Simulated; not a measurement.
An input:

```yaml
crystal:
  lattice:
    - [-1.6502, 1.6502, 1.6502]
    - [1.6502, -1.6502, 1.6502]
    - [1.6502, 1.6502, -1.6502]
  atoms:
    - { symbol: Nb, position: [0.0, 0.0, 0.0], spin: 1.0 }
hamiltonian:
  xc: revpbe
  pseudopotentials:
    kind: paw
    paw:
      Nb: "pseudopotentials/Nb.paw"
basis:
  ecutwfc: 420
  fft_grid_basis: typed
kpoints:
  mp_grid: { grid: [13, 13, 13], shift: [0, 0, 0] }
magnetization:
  spin_polarized: true
scf:
  occupations: { method: fermi_dirac, width: 0.05 }
relax:
  max_steps: 60
  f_tol: 0.01
  cell: {}
```

Output

```
Engine: dft, aarch64-unknown-linux-gnu
Pseudopotentials: kind: paw
Pseudopotential: Nb, paw, valence charge 13, recommended cutoff 420 eV (normal) 
Functional definition: revPBE
  parameter kappa = 1.245
  parameter beta = 0.06672455060314922
  exchange = pbe_x(kappa = kappa, mu = beta*pi^2/3)
  correlation = pbe_c(beta = beta)
Crystal: 1 atoms, lattice volume = 17.975 Å³
Basis set: ecut = 420 eV, 369 PW (Γ), exchange–correlation on 40×40×40 points (8 copies of the dense FFT grid, shifted against one another)
Bands: 11, of which v1, the nominal top of the filled ones, is band 7 counted from 1 (6 counted from 0)
Symmetry: 48 space group operations
Space group: Im-3m (ITA 229), of the structure as read, at distance tolerance 2.6e-5 Å
Magnetic group: BNS 229.140 (UNI 1642), of the structure as read, at distance tolerance 2.6e-5 Å
k-points: 84 of 2197
Non-local potential: Nb, projectors of the file, l = 0: 3, l = 1: 2, l = 2: 2, l = 3: 1
PAW form: soft (Blöchl's): semilocal exchange-correlation on the pseudo side does not see the compensation charge
PAW frozen core: Nb, regenerated for the run's functional, and the local potential with it (the file was generated under x = pbe(κ = 0.804, μ = 0.2195149727645171), c = pbe(β = 0.06672455060314922))
PAW one-centre angular grid: Nb, 590 points (default); XC on 64 Gauss nodes
Initial density: superposition of atomic densities (chi_scale 0.1, normalization cell)
Starting moments: Σ|m| = 1 μB on 1 of 1 site
Initial wavefunctions: pseudopotential atomic-orbital guess
Functional: x = revpbe(κ = 1.245, μ = 0.2195149727645171), c = pbe(β = 0.06672455060314922)
SCF iter   1: F=—  HF=-4557.473252 eV  |F-HF|=—  |Δ(HF+E_count)|=         —  Δρ=5.02e-2 (↑5.02e-2 ↓2.74e-2)  dr2=1.09e0  dr2_m=4.83e-2  M=0.571 μB ∫|m|=0.571 μB  β_m=0.30  ethr=3.10e-3  ⟨swp⟩=5.0  Hψ=10483  notcnv=0
Mixer restart at iter 1: flushing history
SCF iter   2: F=—  HF=-4557.175323 eV  |F-HF|=—  |Δ(HF+E_count)|=   2.98e-1  Δρ=3.09e-2 (↑3.09e-2 ↓1.64e-2)  dr2=2.93e-1  dr2_m=2.95e-2  M=0.514 μB ∫|m|=0.514 μB  β_m=0.46  ethr=3.10e-3  ⟨swp⟩=2.8  Hψ=4658  notcnv=0  defer=22
SCF iter   3: F=—  HF=-4557.191853 eV  |F-HF|=—  |Δ(HF+E_count)|=         —  Δρ=1.52e-2 (↑1.52e-2 ↓1.52e-2)  dr2=8.17e-3  dr2_m=3.29e-2  M=0.187 μB ∫|m|=0.187 μB  β_m=0.46  ethr=2.25e-3  ⟨swp⟩=2.5  Hψ=3442  notcnv=0  defer=22
Mixer restart at iter 3: flushing history
SCF iter   4: F=—  HF=-4557.194401 eV  |F-HF|=—  |Δ(HF+E_count)|=   2.55e-3  Δρ=1.00e-2 (↑1.00e-2 ↓9.85e-3)  dr2=2.00e-3  dr2_m=1.50e-2  M=0.122 μB ∫|m|=0.122 μB  β_m=0.73  ethr=6.28e-5  ⟨swp⟩=1.9  Hψ=2759  notcnv=0  defer=22
...
SCF iter   2: F=—  HF=-4557.202657 eV  |F-HF|=—  |Δ(HF+E_count)|=   8.17e-7  Δρ=1.08e-5 (↑1.08e-5 ↓1.08e-5)  dr2=4.96e-9  dr2_m=5.21e-13  M=0.000 μB ∫|m|=0.000 μB  β_m=0.58  ethr=2.97e-10  ⟨swp⟩=2.3  Hψ=2963  notcnv=0
SCF iter   3: F=—  HF=-4557.202657 eV  |F-HF|=—  |Δ(HF+E_count)|=   1.51e-7  Δρ=2.43e-6 (↑2.43e-6 ↓2.43e-6)  dr2=2.18e-10  dr2_m=1.62e-13  M=0.000 μB ∫|m|=0.000 μB  β_m=0.63  ethr=3.81e-11  ⟨swp⟩=2.0  Hψ=2183  notcnv=0
SCF iter   4: F=—  HF=-4557.202657 eV  |F-HF|=—  |Δ(HF+E_count)|=   1.08e-8  Δρ=1.24e-7 (↑1.13e-7 ↓1.24e-7)  dr2=5.44e-12  dr2_m=3.69e-14  M=0.000 μB ∫|m|=0.000 μB  β_m=0.81  ethr=1.67e-12  ⟨swp⟩=3.0  Hψ=3017  notcnv=0
SCF iter   5: F=-4557.202657 eV  HF=-4557.202657 eV  |F-HF|=0.00e0  |Δ(HF+E_count)|=  6.91e-11  Δρ=4.39e-8 (↑4.25e-8 ↓4.39e-8)  dr2=1.19e-12  dr2_m=1.27e-15  M=0.000 μB ∫|m|=0.000 μB  ethr=1.00e-12  ⟨swp⟩=3.2  Hψ=6590  notcnv=0
the starting moments were not kept: the SCF closed with an absolute magnetisation of 7.4e-8 μB, where they sum to 1 μB in size (1 site). That is at most 0.1 of that sum. Measured as dr2_m measures the in/out step, that magnetisation stands 1.0e-15 eV from none, at or under the dr2_threshold of 1.0e-11 eV: it is no larger than a step whose dr2_m would equal this threshold.
SCF 5 converged in 5 iterations: F = -4557.202657 eV  dr2 = 1.19e-12
relax step   5: F+E_penalty+E_count = -4557.20265705 eV  Δ(F+E_penalty+E_count) = -7.045e-5 eV  max|allowed force component| = 0.000e0 eV/Å  Δτ_max = 0.0000 Å  P = -0.006 GPa  Ω = 18.308 Å³  stress off target by 5.79e-3 GPa  SCF on the basis re-selected at this cell (its energy is not comparable with the rows above)  (5 SCF iters)
basis re-selected at this cell: Δ(F+E_penalty+E_count) = -7.045e-5 eV, ΔP = -0.000 GPa vs the last step (what re-selecting the basis moved, of the pressure what is left beyond the Pulay correction that the steps carried, after the strain that the cell walked since its last selection, with what the two solves' SCF thresholds leave and, on support functions, any second-order correction that the steps lacked; it is no measure of the basis error at this ecutwfc). This SCF's stress stands 5.79e-3 GPa from its target on what of the cell is left free (relax.cell.stress_tol is 5.00e-2 GPa) and its largest allowed force component is 0.00e0 eV/Å (relax.f_tol is 1.00e-2 eV/Å): within both
SCF converged after 5 iterations
Magnetization: 0.0000 μB (6.5000 up, 6.5000 down)
Absolute magnetization: 0.0000 μB (∫|ρ↑−ρ↓|, with the PAW one-centre terms)
Spin contamination: 0.0000 ħ² per cell (⟨S²⟩ above its minimum at these occupations)
Per-site moments (μB) at R_I (Å): [(4.84826272811666e-8, 1.1862558188858685)]
Free energy (F): -4557.202657 eV
Harris-Foulkes:  -4557.202657 eV  (|F-HF|=0.00e0)
Internal energy: -4557.192246 eV  (E = F + TS)
E sigma→0 (E₀):  -4557.197451 eV
Entropy (-TS):   -0.010411 eV (-10.411 meV/atom)
Fermi energy:    17.512604 eV
--- Per-component energies (eV) ---
  E_band       = -71.072007
  E_kinetic    = 394.585724
  E_local      = -702.380850  (includes V_loc(G=0)·N_el)
  E_nonlocal   = 119.236172
  E_hartree    = 218.736770
  E_xc         = -175.704944
  E_vxc        = -212.936232  (∫ρ·V_xc dr)
  E_paw        = -3078.098217  (= ΣΔE_a)
  E_vpaw       = -107.050341  (= ΣTr[D̂ρ^β])
  E_aug_tail   = 0.000006  (compensation charges beyond the density's cutoff)
  E_ewald      = -1333.505015
  E_core_change = -0.061892  (= ΣΔE_core)
  E_smearing   = -0.010411  (= −TS)
  E_closure    = 0.000000  (closes the sum)
  Σ components = -4557.202657   (vs F -4557.202657, Δ=0.00e0)
--- Forces (eV/Å), atoms counted from 1 ---
  atom   1  Nb    -0.00000000    -0.00000000     0.00000000
  max |Σ_I F_I| component: 3.08e-32 eV/Å
--- Stress (GPa, compression-positive) ---
       -0.005794       0.000000       0.000000
       -0.000000      -0.005794      -0.000000
       -0.000000      -0.000000      -0.005794
  P = ⅓ Tr σ = -0.0058 GPa (-0.058 kbar)
--- Relaxed structure (4 steps of the walk, 3 accepted, 1 SCFs on fresh bases) ---
  F+E_penalty+E_count = -4557.20265705 eV   max|allowed force component| = 0.000e0 eV/Å   (the final SCF, on the basis selected at the relaxed cell)
  cell:  # Å, volume = 18.3080 Å³
    - [-1.6603275548157967, 1.6603275548157967, 1.6603275548157967]
    - [1.6603275548157967, -1.6603275548157967, 1.6603275548157967]
    - [1.6603275548157967, 1.6603275548157967, -1.6603275548157967]
  atoms:
    - { symbol: Nb, position: [0.0, 0.0, 0.0] }
```

Run time: a run of the revPBE relaxation behind this took 3.9 s on 4 threads (processor not recorded). The program was a development build.
